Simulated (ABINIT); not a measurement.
Write the native input for ABINIT 10.8.3 (patched build) that does the following.

```yaml
Task: equation of state
Functional: LDA
Potentials_or_basis: JTH PAW LDA v2.0
Cutoff: 517 eV
k_mesh: 9 × 9 × 9
Occupations: fermi-dirac, width 0.05 eV
Spin: no spin polarisation
Fine-grid_cutoff: 1034.03 eV
```

The system is BeSe.

```
Se Be
1.0
     0.00000    2.53500    2.53500
     2.53500    0.00000    2.53500
     2.53500    2.53500    0.00000
Se Be
1 1
Cartesian
  3.8025 3.8025 3.8025
  0.0000 0.0000 0.0000
```

One way to write it, as run:

run.abi

```
ndtset 7
getwfk -1
scalecart1 3*0.9795861087
scalecart2 3*0.9864848297
scalecart3 3*0.9932883884
scalecart4 3*1.0000000000
scalecart5 3*1.0066227096
scalecart6 3*1.0131594038
scalecart7 3*1.0196128224

pp_dirpath "./"
pseudos "Se.LDA_PW-JTH.xml, Be.LDA_PW-JTH.xml"

acell 3.5850313806 3.5850313806 3.5850313806 Angstrom
rprim
     0.0000000000     0.7071067812     0.7071067812
     0.7071067812     0.0000000000     0.7071067812
     0.7071067812     0.7071067812     0.0000000000
ntypat 2
znucl 34 4
natom 2
typat 1 2
xred
     0.7500000000     0.7500000000     0.7500000000
     0.0000000000     0.0000000000     0.0000000000

ecut 19.0
pawecutdg 38.0

kptopt 1
ngkpt 9 9 9
nshiftk 1
shiftk 0.0 0.0 0.0

ixc 7

nband 9
occopt 3
tsmear 0.00183747

nstep 100
tolvrs 1.0e-9

iomode 3
prtwf 1
prtden 0
prteig 0
prtebands 0
enunit 2
```

Potentials or basis: JTH PAW LDA v2.0.

Command:

```bash
$ abinit run.abi > log 2>&1
```

Results of the run:

```yaml
Equilibrium_volume: 16.42 Å³/atom
Bulk_modulus: 84 GPa
Pressure_derivative_of_the_bulk_modulus: 3.8
```

Caveat: pressures at fixed basis lie under the slope of the energies.

Wall time 46 s on 1 thread of Arm Neoverse V2 (shared host), peak memory 0.11 GiB.
